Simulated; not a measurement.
Runs of the program on CaF2 (Fluorite). Symmetry: Fm-3m, No. 225, cubic system. The conventional cell has a = 5.462 Å, b = 5.462 Å, c = 5.462 Å, α = 90.00°, β = 90.00°, γ = 90.00°. Ca (site symmetry m-3m) has 8 F at 2.37 Å as nearest neighbours. F (site symmetry -43m) is surrounded by 4 Ca at 2.37 Å.

```tsv
task	level	cell	k mesh	cutoff (eV)	points for each segment of the path	mesh quality	gap on the mesh (eV)	pressure (GPa)	relaxed volume (Å³/atom)
band structure	HSEsol	as given	4 × 4 × 4	420	4	coarse	9.23	-2.9	-
band structure	r2SCAN0	as given	4 × 4 × 4	500	4	coarse	(a)	-2.0	-
relaxation of cell and atoms	revPBE	relaxed	8 × 8 × 8	420	-	not flagged	(b)	0.0	14.53
relaxation of cell and atoms	RPBE	relaxed	8 × 8 × 8	420	-	not flagged	7.17	0.0	14.71
band structure	RPBE	as given	8 × 8 × 8	420	14	not flagged	7.64	6.4	-
band structure	BLYP	as given	8 × 8 × 8	420	14	not flagged	7.40	4.0	-
relaxation of cell and atoms	BLYP	relaxed	8 × 8 × 8	420	-	not flagged	7.12	0.0	14.24
band structure	r2SCAN	as given	8 × 8 × 8	500	14	not flagged	7.96	-1.1	-
```

Alike in all rows: potentials or basis built-in PAW; no spin polarisation; smearing fermi-dirac 0.05 eV.

Task: Estimate the missing entries.

Result: (a) 10.52; (b) 7.19.

Caveats: some runs use coarse meshes; the PAW data sets come from PBE, with cores solved anew for the run's functional, which leaves a small shift of forces and pressure; the plane-wave basis is chosen anew once the cell has moved, so the energies of steps on either side of that aren't comparable (some runs); the thresholds are loose for stress (some runs).

A k mesh can miss the band edges.

Runs at the PBE level aren't shown here.

Cost: 8 timed runs behind this (inputs of 3 atoms) needed 1.8 to 74 s of wall time each (median 3.5 s), on 2 threads of Arm Neoverse V1 or Arm Neoverse V2. Of these: BLYP band structure, 1.8 s; RPBE band structure, 2.5 s; revPBE cell relaxation, 3.4 s; RPBE cell relaxation, 3.6 s; HSEsol band structure, 64 s; r2SCAN0 band structure, 74 s. This isn't a like-for-like benchmark. The hosts were shared, so the times are rough. The program was a development build.
